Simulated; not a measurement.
# Relaxing Al₄P₄C

Method: DFT PBE, scalar-relativistic, plane waves, PAW. (420 eV cutoff, 3×3×3 k-mesh, Gaussian smearing of 0.01 eV, no spin polarisation)

What was changed: C interstitial, charge +2, atoms relaxed at the host's cell.

In a supercell of 9 atoms the defect feels its periodic images.

Spin polarisation was left out.

Command:

```bash
dft run input.yaml --threads 4 --pin off --max-ram 8192MiB --backend cpu --events-out ev --progress --plain --runs-dir out
```

Input:

```yaml
crystal:
  lattice:
    - [0.0, -5.5073398843, 0.0]
    - [0.0, 0.0, -5.5073398843]
    - [5.5073398843, 0.0, 0.0]
  atoms:
    - { symbol: Al, position: [0.0030729878, 0.0030729878, -0.0030729878] }
    - { symbol: Al, position: [0.4969270122, 0.0030729878, 0.5030729878] }
    - { symbol: Al, position: [0.0030729878, 0.4969270122, 0.5030729878] }
    - { symbol: Al, position: [0.4969270122, 0.4969270122, -0.0030729878] }
    - { symbol: P, position: [0.75, 0.75, 0.75] }
    - { symbol: P, position: [0.25, 0.75, 0.25] }
    - { symbol: P, position: [0.75, 0.25, 0.25] }
    - { symbol: P, position: [0.25, 0.25, 0.75] }
    - { symbol: C, position: [0.75, 0.75, 0.25] }
  host:
    lattice:
      - [0.0, 2.7536699422, 2.7536699422]
      - [2.7536699422, 0.0, 2.7536699422]
      - [2.7536699422, 2.7536699422, 0.0]
    atoms:
      - { symbol: Al, position: [0.0, 0.0, 0.0] }
      - { symbol: P, position: [0.75, 0.75, 0.75] }
total_charge: 2
basis:
  ecutwfc: 420
  xc_grid: 2
kpoints:
  mp_grid: { grid: [3, 3, 3], shift: [0.0, 0.0, 0.0] }
hamiltonian:
  xc: pbe
scf:
  occupations: { method: gaussian, width: 0.01 }
output:
  forces: true
  stress: false
  eigenvalues: true
  charged_corrections:
    defect_position: [0.75, 0.75, 0.25]
    epsilon: [[10.3826, 0.0, 0.0], [0.0, 10.3826, 0.0], [0.0, 0.0, 10.3826]]
  write_density: true
  write_potential: true
  elf: true
  volumetric_format: npy
relax:
  adjacent_minimum: "off"
  f_tol: 0.025
  max_steps: 45
```

F is the free energy.

Steps:

```json
{"step": "1", "F − F(1) (eV)": "0.0000", "largest force component (eV/Å)": "0.388"}
{"step": "2", "F − F(1) (eV)": "-0.0629", "largest force component (eV/Å)": "0.140"}
{"step": "3", "F − F(1) (eV)": "-0.0710", "largest force component (eV/Å)": "0.020"}
{"step": "4", "F − F(1) (eV)": "-0.0710", "largest force component (eV/Å)": "0.020"}
```

Relaxed structure:

```yaml
crystal:
  lattice:
    - [0.00000, -5.50734, 0.00000]
    - [0.00000, 0.00000, -5.50734]
    - [5.50734, 0.00000, 0.00000]
  atoms:
    - { symbol: Al, position: [0.00861, 0.00861, 0.99139] }
    - { symbol: Al, position: [0.49139, 0.00861, 0.50861] }
    - { symbol: Al, position: [0.00861, 0.49139, 0.50861] }
    - { symbol: Al, position: [0.49139, 0.49139, 0.99139] }
    - { symbol: P, position: [0.75000, 0.75000, 0.75000] }
    - { symbol: P, position: [0.25000, 0.75000, 0.25000] }
    - { symbol: P, position: [0.75000, 0.25000, 0.25000] }
    - { symbol: P, position: [0.25000, 0.25000, 0.75000] }
    - { symbol: C, position: [0.75000, 0.75000, 0.25000] }
```

The structure is cubic, space group P-43m (No. 215). The conventional cell has a = 5.507 Å, b = 5.507 Å, c = 5.507 Å, α = 90.00°, β = 90.00°, γ = 90.00°. Al (site symmetry 3m) has 4 P at 2.30 to 2.41 Å and 1 C at 2.47 Å as nearest neighbours. P (site symmetry -42m) has 4 Al at 2.41 Å and 2 C at 2.75 Å as nearest neighbours. P (site symmetry -43m) is surrounded by 4 Al at 2.30 Å. C (site symmetry -43m) has 4 Al at 2.47 Å and 6 P at 2.75 Å as nearest neighbours.

The run converged. It took 2.7 s on 4 threads of Arm Neoverse V2, with other jobs on the host, peak memory 0.4 GiB.